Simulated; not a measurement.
**Sn₃Bi: pressure against volume**

Sn₃Bi, Pm-3m, a = 4.883 Å. The structure is a Materials Project entry; whether it is the stable form wasn't checked. The program: PBE, PAW, 420 eV, Γ-centred 10×10×10 mesh on 4 atoms, Gaussian smearing 0.10 eV; no spin polarisation. Symmetry fixes shape and atoms, so the cell is only scaled; pressure is positive in compression.

| V (Å³/atom) | P (GPa) |
| --- | --- |
| 25.615 | ? |
| 26.488 | 5.60 |
| 27.361 | 3.39 |
| 28.234 | 1.57 |
| 29.107 | 0.05 |
| 29.981 | -1.23 |
| 30.854 | -2.30 |
| 32.018 | -3.47 |

Problem. Take V0 = 29.107 Å³/atom, count pressures from its P0 = 0.05 GPa, fit the third-order Birch–Murnaghan form to the other rows, and predict the missing pressure.

Solution. With the Eulerian strain f = ½[(V0/V)^(2/3) − 1] and y = (P − P0)/[3f(1 + 2f)^(5/2)], the form is the line y = B0 + 1.5 B0 (B0′ − 4) f. Rows (f, y): 0.03244, 48.7; 0.02105, 47.7; 0.01025, 47.0; -0.00977, 45.9; -0.01906, 45.3; -0.03078, 44.7. Means f = 0.0006883, y = 46.550; Σ(Δf)² = 0.003004, ΣΔfΔy = 0.1857; the slope is their ratio. y = 46.51 + 61.82 f GPa, so B0 = 46.5 GPa and B0′ = 4 + 2 × (61.82)/(3 × 46.51) = 4.89. At V = 25.615, f = 0.04447, y = 49.26 and P = 8.18 GPa. The run gave 8.25 GPa, so the fit is 0.07 GPa too low, a small miss on the scale of the series.

Spin–orbit coupling is left out, which can shift energies with elements as heavy as these.

Wall-clock times with 4 atoms in the input, where recorded: PBE single point (7 runs), 4.9 to 7.4 s each on one thread of Intel Xeon Platinum 8488C (Sapphire Rapids); PBE cell relaxation, 37 s on one thread of Intel Xeon Platinum 8259CL (Skylake/Cascade Lake). This isn't a like-for-like benchmark. The hosts were shared, and the program was a development build.
